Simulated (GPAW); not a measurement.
## SnS2 (Berndtite-2T): dielectric tensor with GLLB-SC

SnS2 (Berndtite-2T):

```
Sn S
1.0
     3.63900    0.00000    0.00000
    -1.81950    3.15147    0.00000
     0.00000    0.00000    5.86800
Sn S
1 2
Direct
  0.00000 0.00000 0.00000
  0.66667 0.33333 0.75000
  0.33333 0.66667 0.25000
```

```yaml
Program: GPAW 26.7.0
Task: dielectric tensor
Functional: GLLB-SC
Potentials_or_basis: the program's PAW data sets (release 1.2.1) made for this functional
Cutoff: 500 eV
Basis: pw
k_mesh: 7 × 7 × 4
Occupations: fermi-dirac, width 0.001 eV
Spin: no spin polarisation
Response_ecut: 80 eV
Maxiter: 150
Response_k_mesh: 16 × 16 × 9
Response_bands: 49
Kernels: "[\"RPA\", \"ALDA\", \"Bootstrap\"]"
Coarser_k_mesh: 12 × 12 × 6
```

```json
{
 "Band gap on the k mesh, Kohn-Sham part alone": "1.82 eV, indirect (least direct gap 2.24 eV)",
 "Electronic dielectric tensor (diagonal)": "6.85, 6.85, 5.05"
}
```

Electronic dielectric tensor:
```
6.85 0.00 0.00
0.00 6.85 0.00
0.00 0.00 5.05
```

Wall time 12 min on 1 thread of AMD EPYC 7R43 64-Core Processor (Zen 3), on a shared host, peak memory 1.6 GiB.

Caveat: a model potential gives levels but no total energy; the long-wavelength limit can be off by a per cent or two; response on these states lacks terms of the Hamiltonian; spin-orbit coupling is left out, which moves the levels of the heavy elements; an odd mesh through Γ misses points on the zone boundary, where band edges often lie.
